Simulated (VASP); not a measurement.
# MgO: local potentials

MgO, Fm-3m (no. 225), 2 atoms in the cell. PBEsol, local potentials; PAW potentials Mg, O (PBE set).

## Input

INCAR.step1:
```
SYSTEM = MgO
PREC = Accurate
ENCUT = 700
EDIFF = 1E-6
ISMEAR = 0
SIGMA = 0.02
LASPH = .True.
LREAL = .False.
ALGO = Normal
NELM = 120
LWAVE = .True.
LCHARG = .False.
NBANDS = 11
KPAR = 2
GGA = PS
LVHAR = .True.
```

INCAR.step2, as INCAR.step1 but for:
```
- LWAVE = .True.
- LVHAR = .True.
+ ISTART = 1
+ LWAVE = .False.
+ LVTOT = .True.
```

KPOINTS:
```
Automatic mesh
0
Gamma
  11 11 11
  0 0 0
```

POSCAR:
```
MgO
1.0
    0.0000000000      2.0970013927      2.0970013927
    2.0970013927      0.0000000000      2.0970013927
    2.0970013927      2.0970013927      0.0000000000
Mg O
1 1
Direct
    0.0000000000      0.0000000000      0.0000000000
    0.5000000000      0.5000000000      0.5000000000
```

Commands (each step's output is kept before the next begins):
```
cat potpaw_PBE.64/Mg/POTCAR potpaw_PBE.64/O/POTCAR > POTCAR
cp INCAR.step1 INCAR
mpirun -np 2 vasp_std > vasp.out
mv LOCPOT LOCPOT.hartree
cp INCAR.step2 INCAR
mpirun -np 2 vasp_std > vasp.out
mv LOCPOT LOCPOT.total
```

## Result

- Top filled level over the potential at the emptiest point (eV): -3.72
- Mean exchange-correlation potential (eV): -11.37
- Exchange-correlation potential at the emptiest point (eV): -7.42

Limits: the top filled level is the valence top on the mesh where the run has a gap and the Fermi level where it has none, and both move with the k mesh.

VASP 6.6.1 took 6.9 s on 2 cores (Intel Xeon 6975P-C (Granite Rapids)), a shared host.
